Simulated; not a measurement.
# GdAg2: how the settings move a single-point run

How sensitive is a single-point run of GdAg2 to its settings? A reference run comes first, then one run with altered input.

Method: reference: DFT, PBEsol, PAW with the program's default frozen-core files, scalar-relativistic.

## 1. Starting point

Symmetry: I4/mmm, No. 139, tetragonal system. Conventional cell: a = 3.640 Å, b = 3.640 Å, c = 9.096 Å, α = 90.00°, β = 90.00°, γ = 90.00°. Gd (site symmetry 4/mmm) has 10 Ag at 2.97 to 3.02 Å as nearest neighbours. Around Ag (site symmetry 4mm) lie 5 Ag at 2.93 to 3.15 Å and 5 Gd at 2.97 to 3.02 Å.

Coordinates:

```cif
data_structure
_symmetry_space_group_name_H-M 'I4/mmm'
_symmetry_Int_Tables_number 139
_cell_length_a 3.6404
_cell_length_b 3.6404
_cell_length_c 9.0957
_cell_angle_alpha 90.000
_cell_angle_beta 90.000
_cell_angle_gamma 90.000
_cell_volume 120.54
loop_
_atom_site_label
_atom_site_type_symbol
_atom_site_symmetry_multiplicity
_atom_site_Wyckoff_symbol
_atom_site_fract_x
_atom_site_fract_y
_atom_site_fract_z
_atom_site_occupancy
Gd1 Gd 2 a 0.00000 0.00000 0.00000 1
Ag1 Ag 4 e 0.00000 0.00000 0.32700 1
```

## 2. Baseline

Input file input.yaml:

```yaml
crystal:
  lattice:
    - [-1.8201999883, 1.8201999883, 4.5478253514]
    - [1.8201999883, -1.8201999883, 4.5478253514]
    - [1.8201999883, 1.8201999883, -4.5478253514]
  atoms:
    - { symbol: Gd, position: [0.0, 0.0, 0.0], spin: 7.0 }
    - { symbol: Ag, position: [0.327, 0.327, 0.0] }
    - { symbol: Ag, position: [0.673, 0.673, 0.0] }
magnetization:
  spin_polarized: true
kpoints:
  mp_grid: { grid: [13, 13, 13] }
scf:
  occupations: { method: fermi_dirac, width: 0.05 }
hamiltonian:
  xc: pbesol
  pseudopotentials: { kind: paw }
output:
  forces: true
  stress: true
  eigenvalues: true
  populations: true
```

The run is started by

```bash
$ dft run input.yaml --threads 2 --pin off --max-ram 6144MiB --backend cpu --events-out ev --progress --plain --runs-dir out
```

## 3. Changing settings: xc revpbe

Changes to input.yaml since step 2:

```diff
@@ -16,3 +16,3 @@
 hamiltonian:
-  xc: pbesol
+  xc: revpbe
   pseudopotentials: { kind: paw }
```

Q: Predict the outcome of this session. Wanted: for each run, ending; energy change; pressure; abs. moment; force.

As calculated:

```
         run     ending   energy change  pressure (GPa)  abs. moment (μB)  force (eV/Å)  cycles  time
   reference  converged               -             4.1              7.14          0.01      12  46 s
1: xc revpbe  converged  not comparable            11.9              7.15          0.03      12  43 s
```

Residual by cycle in the longest SCF loop of each run; runs are numbered as in the table. The quantity is the density residual dr2, in eV.

```
cycle  reference    run 1
    1       31.4     26.3
    2        4.4     4.15
    3       0.55    0.522
    4      0.171     0.15
    5     0.0886   0.0755
    6     0.0423   0.0469
    7    0.00267  0.00324
    8     7.1e-5   4.1e-5
    9     2.8e-5   9.1e-6
   10     7.1e-7   6.3e-7
   11     2.5e-8   1.5e-8
   12     7.2e-9   1.2e-9
```

What this shows: Total energies don't compare across a change of functional; the pressure goes from 4.1 to 11.9 GPa and the largest force goes from 0.01 to 0.03 eV/Å. At this fixed cell a higher pressure means that this functional prefers a larger volume than the reference.

Run times: of two timed runs behind this (inputs of 3 atoms), the shorter needed 43 s of wall time and the longer 46 s, on 2 threads of Arm Neoverse V1. The hosts were shared, and the program was a development build.
